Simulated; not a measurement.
Crystal: LaSe.

```
La Se
1.0
     0.00000    3.03000    3.03000
     3.03000    0.00000    3.03000
     3.03000    3.03000    0.00000
La Se
1 1
Direct
  0.00000 0.00000 0.00000
  0.50000 0.50000 0.50000
```

```yaml
Program: an electronic-structure code
Task: relaxation of cell and atoms
Functional: LDA
Potentials_or_basis: all-electron LAPW, relativistic spinors
Basis_error_allowed: 0.001 eV/atom
k_mesh: 6 × 6 × 6
Occupations: fermi-dirac, width 0.05 eV
Spin: spin-orbit coupling, no magnetisation
```

At the start: volume 27.82 Å³/atom.

Question: Where does the relaxation end?

Answer: Over 4 steps the energy falls by 11.8 meV/atom and the volume is 26.67 Å³/atom (-4.1 %); space group Fm-3m (No. 225, to 0.05 Å).

Step by step:
```tsv
step	energy change (eV)	largest force (eV/Å)	volume (Å³)
1	0.0000	0.0000	55.64
2	-0.0235	0.0000	53.53
3	-0.0236	0.0000	53.34
4	-0.0236	0.0000	53.34
```

Final structure:
```yaml
crystal:
  lattice:
    - [0.00000, 2.98778, 2.98778]
    - [2.98778, 0.00000, 2.98778]
    - [2.98778, 2.98778, 0.00000]
  atoms:
    - { symbol: La, position: [0.00000, 0.00000, 0.00000] }
    - { symbol: Se, position: [0.50000, 0.50000, 0.50000] }
```

Caveat: the k mesh is thin for a metal, which can move the energy by tens of meV per atom.

The LDA cell relaxation with spin-orbit coupling behind this (2 atoms in its input) took 87 s of wall time on 2 threads of Arm Neoverse V2, with a peak memory of 0.44 GiB. Launch command: `dft run input.yaml --threads 2 --pin off --max-ram 6144MiB --backend cpu --events-out ev --progress --plain --runs-dir out`. The host was shared, so the time is rough. The program was a development build.
